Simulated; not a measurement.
**TiS2: equation of state with PBE**

The system is TiS2, a slab with vacuum.

```
Ti S
1.0
     2.96575   -1.71219    0.00000
     2.96575    1.71219    0.00000
    -2.22220    0.00000   17.40576
Ti S
2 4
Direct
  0.56375 0.56375 0.17087
  0.43625 0.43625 0.82913
  0.20081 0.20081 0.09038
  0.79919 0.79919 0.90962
  0.92793 0.92793 0.25154
  0.07207 0.07207 0.74846
```

| Item | Value |
| --- | --- |
| Program | unnamed code |
| Task | equation of state |
| Functional | PBE |
| Potentials or basis | built-in PAW |
| Cutoff | 420 eV |
| Density cutoff | 1680 eV |
| k mesh | 9 × 9 × 2 |
| Occupations | fermi-dirac, width 0.05 eV |
| Spin | no spin polarisation |

```json
{
  "Equilibrium volume": "29.65 Å³/atom",
  "Bulk modulus at fixed shape and positions": "62 GPa",
  "Pressure derivative of the bulk modulus": "4.0"
}
```

Energy against volume, from the lowest point:
```tsv
volume (Å³/atom)	energy (meV/atom)
27.694	27.75
28.283	12.97
28.872	3.90
29.462	0.00
30.051	0.79
30.640	5.83
31.229	14.70
```

All runs of the series together: 40 s on 2 threads of AMD EPYC 7B13 (Zen 3) (shared host).

Caveat: the cell was scaled at fixed shape and fractional positions, which overstates the stiffness of a crystal with free parameters, most of all of layers and chains.
